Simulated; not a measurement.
MgIn2O4 (Imma) from a database structure was relaxed with 3 functionals in a plane-wave code, cell and atoms free, the symmetry of the start kept (meshes: PBE 6×6×6, r2SCAN 6×6×6, PBEsol 6×6×6). (Simulation; spin polarisation is off.)

The PBEsol result:
```
Mg In O
1.0
    -3.11976    3.17985    4.42562
     3.11976   -3.17985    4.42562
     3.11976    3.17985   -4.42562
Mg In O
2 4 8
Cartesian
  1.5599 1.5899 2.2128
  -1.5599 1.5899 2.2128
  0.0000 4.7698 1.1657
  3.1198 -1.5899 3.2599
  3.1198 0.0000 0.0000
  0.0000 0.0000 4.4256
  3.1198 0.1569 2.1489
  3.1198 3.0230 2.1489
  1.6458 1.5899 0.1056
  -1.4739 1.5899 4.3201
  4.5937 1.5899 0.1056
  1.4739 1.5899 4.3201
  0.0000 0.1569 2.2767
  0.0000 3.0230 2.2767
```

Space group Imma (No. 74), orthorhombic; a = 6.240 Å, b = 6.360 Å, c = 8.851 Å in the conventional setting, 12.54 Å³ an atom. Mg is surrounded by 6 O at 2.11–2.12 Å; In is surrounded by 4 O at 2.07–2.08 Å; In is surrounded by 6 O at 2.15–2.17 Å; O is surrounded by 2 In at 2.07–2.15 Å and 2 Mg at 2.12 Å; O is surrounded by 3 In at 2.08–2.17 Å and 1 Mg at 2.11 Å.

(1) How does the cell change with PBE?

(2) What lattice does r2SCAN give?

(3) Held at the r2SCAN cell, what mean stress does PBE find, and does its sign point to its own minimum?

Answers

(1) a = 6.317 Å, b = 6.432 Å, c = 8.951 Å; the volume differs by +3.6 % from PBEsol's. Mg is surrounded by 6 O at 2.13–2.14 Å; In is surrounded by 4 O at 2.09–2.10 Å; In is surrounded by 6 O at 2.18–2.20 Å (further sites aren't listed).

(2) a = 6.240 Å, b = 6.359 Å, c = 8.845 Å; the volume differs by -0.1 % from PBEsol's. Mg is surrounded by 6 O at 2.11–2.12 Å; In is surrounded by 4 O at 2.07–2.08 Å; In is surrounded by 6 O at 2.15–2.17 Å (further sites aren't listed).

(3) Yes. PBE +5.49 GPa, and its relaxed volume is +3.6 % from r2SCAN's. Compression counts positive, so a positive stress asks for a larger cell.

Wall time of the runs with 14 atoms in the input: PBE relaxation, 18 s; PBE band structure, 20 s; r2SCAN relaxation, 42 s; PBEsol relaxation, 46 s. They ran on one NVIDIA H100 GPU, with 2 threads of AMD EPYC 7R13 (Zen 3). The times give a sense of scale, and aren't a controlled comparison. The hosts were shared with other jobs. The program was a development build.
